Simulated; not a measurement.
# NbRu (Pm-3m): convergence with smearing width

Aim: find how far smearing width must go before the results for NbRu settle, at PBE. This setting moves, with any that are tied to it; all else stays.

Everything below comes from runs of the program. Logs are shortened: lines on timing, memory, paths and dates and some standing lists are left out, and cuts for length are marked.

## 1. The structure

The structure is cubic, space group Pm-3m (No. 221). Conventional cell: a = 3.184 Å, b = 3.184 Å, c = 3.184 Å, α = 90.00°, β = 90.00°, γ = 90.00°. Ru (site symmetry m-3m) has 8 Nb at 2.76 Å as nearest neighbours. Nb (site symmetry m-3m) has 8 Ru at 2.76 Å as nearest neighbours.

## 2. With smearing width 0.3 eV

File input.yaml:

```yaml
crystal:
  lattice:
    - [3.184, 0.0, 0.0]
    - [0.0, 3.184, 0.0]
    - [0.0, 0.0, 3.184]
  atoms:
    - { symbol: Ru, position: [0.5, 0.5, 0.5] }
    - { symbol: Nb, position: [0.0, 0.0, 0.0] }
hamiltonian:
  xc: pbe
  pseudopotentials: { kind: paw_fr }
magnetization:
  noncollinear: true
  spin_orbit: true
kpoints:
  mp_grid: { grid: [7, 7, 7] }
scf:
  occupations: { method: fermi_dirac, width: 0.3 }
output:
  forces: true
  stress: true
  eigenvalues: true
```

Potentials or basis: built-in PAW.

Command:

```
$ dft run input.yaml --threads 2 --pin off --max-ram 5632MiB --backend cpu --events-out ev --progress --plain --runs-dir out
```

Log:

```text
Warning: RAYON_NUM_THREADS=2 ignored (pool sized by the plan → 2); use --threads N
band count auto-derived: 42 (N_el = 29.0; filled up to band 29; 38 by the electrons, moments and atoms)
Engine: dft, aarch64-unknown-linux-gnu
Pseudopotentials: kind: paw_fr
Pseudopotential: Ru, paw_fr, valence charge 16, recommended cutoff 420 eV (normal), Ru.paw#standard-fr
Pseudopotential: Nb, paw_fr, valence charge 13, recommended cutoff 420 eV (normal), Nb.paw#standard-fr
Functional definition: PBE
  parameter kappa = 0.804
  parameter beta = 0.06672455060314922
  exchange = pbe_x(kappa = kappa, mu = beta*pi^2/3)
  correlation = pbe_c(beta = beta)
non-collinear run that drives no moment, with spin-orbit: no starting moment large enough to seed its density (crystal.atoms[].spin), no starting occupations that ask for one, no magnetisation constraint and no magnetic field, so the semilocal B_xc is pinned to zero
Crystal: 2 atoms, lattice volume = 32.279 Å³
Basis set: ecut = 420 eV, 619 PW (Γ), exchange–correlation on 48×48×48 points (8 copies of the dense FFT grid, shifted against one another)
Bands: 42, of which v1, the nominal top of the filled ones, is band 29 counted from 1 (28 counted from 0)
Symmetry: 48 space group operations + 48 with time reversal
Magnetic group: BNS 221.93 (UNI 1595), of the structure as read, at distance tolerance 3.2e-5 Å
k-points: 20 of 343
Projection manifold: j_resolved (fully-relativistic pseudo-atomic orbitals)
Non-local potential: Ru, projectors of the file, l = 0: 3, l = 1: 4, l = 2: 4, l = 3: 2
Non-local potential: Nb, projectors of the file, l = 0: 3, l = 1: 4, l = 2: 4, l = 3: 2
PAW form: soft (Blöchl's): semilocal exchange-correlation on the pseudo side does not see the compensation charge
[... 30 lines left out ...]
  E_kinetic    = 908.583145
  E_local      = -2100.123513  (includes V_loc(G=0)·N_el)
  E_nonlocal   = 462.006271
  E_hartree    = 679.372626
  E_xc         = -365.950763
  E_vxc        = -451.938182  (∫ρ·V_xc dr)
  E_paw        = -6536.418562  (= ΣΔE_a)
  E_vpaw       = -329.719478  (= ΣTr[D̂ρ^β])
  E_aug_tail   = -0.000183  (compensation charges beyond the density's cutoff)
  E_ewald      = -3481.097996
  E_smearing   = -0.630487  (= −TS)
  E_closure    = 0.000000  (closes the sum)
  Σ components = -10434.259462   (vs F -10434.259462, Δ=0.00e0)
--- Forces (eV/Å), atoms counted from 1 ---
  atom   1  Ru     0.00000000     0.00000000    -0.00000000
  atom   2  Nb    -0.00000000    -0.00000000    -0.00000000
  max |Σ_I F_I| component: 1.41e-29 eV/Å
--- Stress (GPa, compression-positive) ---
       -0.409495       0.000000       0.000000
       -0.000000      -0.409495       0.000000
        0.000000       0.000000      -0.409495
  P = ⅓ Tr σ = -0.4095 GPa (-4.095 kbar)
--- Band table (eV; the first three rows and the last of 20) ---
  k-point 0: bands = ["-52.5328", "-52.5328", "-35.0221", "-35.0221", "-24.8545", "-24.8545", "-21.4603", "-21.4603", "-21.4603", "-21.4603", "-12.3777", "-12.3777", "-10.2388", "-10.2388", "-10.2388", "-10.2388", "12.9897", "12.9897", "14.8903", "14.8903", "14.8903", "14.8903", "18.1961", "18.1961", "18.1961", "18.1961", "18.3805", "18.3805", "21.3580", "21.3580", "21.3580", "21.3580", "23.8252", "23.8252", "23.8252", "23.8252", "24.0177", "24.0177", "28.3379", "28.3379", "29.0484", "29.0484"]
  k-point 1: bands = ["-52.5315", "-52.5315", "-35.0175", "-35.0175", "-24.8575", "-24.8575", "-21.4711", "-21.4711", "-21.4572", "-21.4572", "-12.3985", "-12.3985", "-10.2917", "-10.2917", "-10.2379", "-10.2379", "13.4136", "13.4136", "15.1041", "15.1041", "15.2238", "15.2238", "18.1680", "18.1680", "18.2445", "18.2445", "18.4486", "18.4486", "20.8959", "20.8959", "21.5256", "21.5256", "22.8342", "22.8342", "22.9819", "22.9819", "23.6220", "23.6220", "27.6232", "27.6232", "30.0578", "30.0578"]
  k-point 2: bands = ["-52.5285", "-52.5285", "-35.0074", "-35.0074", "-24.8642", "-24.8642", "-21.4950", "-21.4950", "-21.4503", "-21.4503", "-12.4485", "-12.4485", "-10.4041", "-10.4041", "-10.2359", "-10.2359", "14.5401", "14.5401", "15.7194", "15.7194", "15.9988", "15.9988", "18.1555", "18.1555", "18.2772", "18.2772", "18.7863", "18.7863", "19.7692", "19.7692", "21.3395", "21.3395", "21.4941", "21.4941", "21.8353", "21.8353", "22.9497", "22.9497", "25.6411", "25.6411", "32.9053", "32.9053"]
  k-point 19: bands = ["-52.5138", "-52.5138", "-34.9391", "-34.9391", "-24.9155", "-24.9155", "-21.5422", "-21.5422", "-21.5408", "-21.5408", "-12.6290", "-12.6290", "-10.5557", "-10.5557", "-10.5525", "-10.5525", "16.5872", "16.5872", "16.9473", "16.9473", "16.9776", "16.9776", "17.7313", "17.7313", "17.7953", "17.7953", "17.8842", "17.8842", "20.4664", "20.4664", "20.4890", "20.4890", "23.5703", "23.5703", "23.5749", "23.5749", "28.0796", "28.0796", "28.5495", "28.5495", "30.0318", "30.0318"]
```

Run time: 2.5 s. Hardware: 2 threads of Arm Neoverse V2, shared host; peak memory 0.4 GiB.

What came out:

* Free energy: -10434.2595 eV
* Pressure: -0.4 GPa
* Band gap on the k mesh: none (metal or under the smearing width)

## 3. With smearing width 0.2 eV

input.yaml: that of step 2 with these lines changed.

```diff
@@ -17,3 +17,3 @@
 scf:
-  occupations: { method: fermi_dirac, width: 0.3 }
+  occupations: { method: fermi_dirac, width: 0.2 }
 output:
```

Potentials or basis: built-in PAW.

Command:

```
$ dft run input.yaml --threads 2 --pin off --max-ram 5632MiB --backend cpu --events-out ev --progress --plain --runs-dir out
```

Wall time 2.1 s (2 threads of Arm Neoverse V2, shared host); peak memory 0.4 GiB.

What came out:

| Item | Value |
| --- | --- |
| Free energy | -10434.0776 eV |
| Pressure | -1.4 GPa |
| Band gap on the k mesh | none (metal or under the smearing width) |

## 4. With smearing width 0.15 eV

input.yaml: that of step 3 with these lines changed.

```diff
@@ -17,3 +17,3 @@
 scf:
-  occupations: { method: fermi_dirac, width: 0.2 }
+  occupations: { method: fermi_dirac, width: 0.15 }
 output:
```

Command:

```
$ dft run input.yaml --threads 2 --pin off --max-ram 5632MiB --backend cpu --events-out ev --progress --plain --runs-dir out
```

Run time: 2.5 s. Hardware: 2 threads of Arm Neoverse V2, shared host; peak memory 0.4 GiB.

What came out:

| Property | Result |
| --- | --- |
| Free energy | -10434.0087 eV |
| Pressure | -1.8 GPa |
| Band gap on the k mesh | none (metal or under the smearing width) |

## 5. With smearing width 0.1 eV

input.yaml: that of step 4 with these lines changed.

```diff
@@ -17,3 +17,3 @@
 scf:
-  occupations: { method: fermi_dirac, width: 0.15 }
+  occupations: { method: fermi_dirac, width: 0.1 }
 output:
```

Command:

```
$ dft run input.yaml --threads 2 --pin off --max-ram 5632MiB --backend cpu --events-out ev --progress --plain --runs-dir out
```

Run time: 2.4 s. Hardware: 2 threads of Arm Neoverse V2, shared host; peak memory 0.4 GiB.

Results:

| Quantity | Value |
| --- | --- |
| Free energy | -10433.9562 eV |
| Pressure | -2.2 GPa |
| Band gap on the k mesh | none (metal or under the smearing width) |

## 6. With smearing width 0.05 eV

input.yaml: that of step 5 with these lines changed.

```diff
@@ -17,3 +17,3 @@
 scf:
-  occupations: { method: fermi_dirac, width: 0.1 }
+  occupations: { method: fermi_dirac, width: 0.05 }
 output:
```

Potentials or basis: built-in PAW.

Command:

```
$ dft run input.yaml --threads 2 --pin off --max-ram 5632MiB --backend cpu --events-out ev --progress --plain --runs-dir out
```

It took 2.2 s on 2 threads of Arm Neoverse V2, shared host; peak memory 0.4 GiB.

It converged, with:

```yaml
Free_energy: -10433.9231 eV
Pressure: -2.5 GPa
Band_gap_on_the_k_mesh: none (metal or under the smearing width)
```

## 7. With smearing width 0.025 eV

input.yaml: that of step 6 with these lines changed.

```diff
@@ -17,3 +17,3 @@
 scf:
-  occupations: { method: fermi_dirac, width: 0.05 }
+  occupations: { method: fermi_dirac, width: 0.025 }
 output:
```

Command:

```
$ dft run input.yaml --threads 2 --pin off --max-ram 5632MiB --backend cpu --events-out ev --progress --plain --runs-dir out
```

It took 2.3 s on 2 threads of Arm Neoverse V2, shared host; peak memory 0.4 GiB.

The run converged. Its results:

```yaml
Free_energy: -10433.9159 eV
Pressure: -2.6 GPa
Band_gap_on_the_k_mesh: none (metal or under the smearing width)
```

## 8. With smearing width 0.01 eV

input.yaml: that of step 7 with these lines changed.

```diff
@@ -17,3 +17,3 @@
 scf:
-  occupations: { method: fermi_dirac, width: 0.025 }
+  occupations: { method: fermi_dirac, width: 0.01 }
 output:
```

Command:

```
$ dft run input.yaml --threads 2 --pin off --max-ram 5632MiB --backend cpu --events-out ev --progress --plain --runs-dir out
```

Run time: 2.6 s. Hardware: 2 threads of Arm Neoverse V2, shared host; peak memory 0.4 GiB.

The run converged. Its results:

```
Free energy            : -10433.9147 eV
Pressure               : -2.6 GPa
Band gap on the k mesh : none (metal or under the smearing width)
```

## 9. With smearing width 0.005 eV

input.yaml: that of step 8 with these lines changed.

```diff
@@ -17,3 +17,3 @@
 scf:
-  occupations: { method: fermi_dirac, width: 0.01 }
+  occupations: { method: fermi_dirac, width: 0.005 }
 output:
```

Potentials or basis: built-in PAW.

Command:

```
$ dft run input.yaml --threads 2 --pin off --max-ram 5632MiB --backend cpu --events-out ev --progress --plain --runs-dir out
```

Run time: 2.5 s. Hardware: 2 threads of Arm Neoverse V2, shared host; peak memory 0.4 GiB.

It converged, with:

```
Free energy            : -10433.9147 eV
Pressure               : -2.6 GPa
Band gap on the k mesh : none (metal or under the smearing width)
```

## 10. The series at a glance

| smearing width | energy less the tightest run, at zero smearing (meV/atom) | pressure (GPa) | SCF cycles | CPU time (s) | peak memory (GiB) |
| --- | --- | --- | --- | --- | --- |
| 0.3 eV | -14.79 | -0.41 | 9 | 4.8 | 0.4 |
| 0.2 eV | -4.93 | -1.40 | 9 | 4 | 0.4 |
| 0.15 eV | -1.23 | -1.83 | 10 | 4.7 | 0.4 |
| 0.1 eV | 0.97 | -2.22 | 10 | 4.5 | 0.4 |
| 0.05 eV | 1.13 | -2.53 | 10 | 4.1 | 0.4 |
| 0.025 eV | 0.31 | -2.61 | 10 | 4.4 | 0.4 |
| 0.01 eV | 0.00 | -2.63 | 11 | 4.9 | 0.4 |
| 0.005 eV | 0.00 | -2.63 | 10 | 4.8 | 0.4 |

Against the tightest run, the energy stays within 1 meV/atom from 0.025 eV on; the pressure stays within 0.1 GPa from 0.025 eV on. Narrower smearing needs a denser k mesh, so at a fixed mesh the narrowest width isn't the most accurate. The tightest run that finished is the yardstick and may itself not be fully converged.
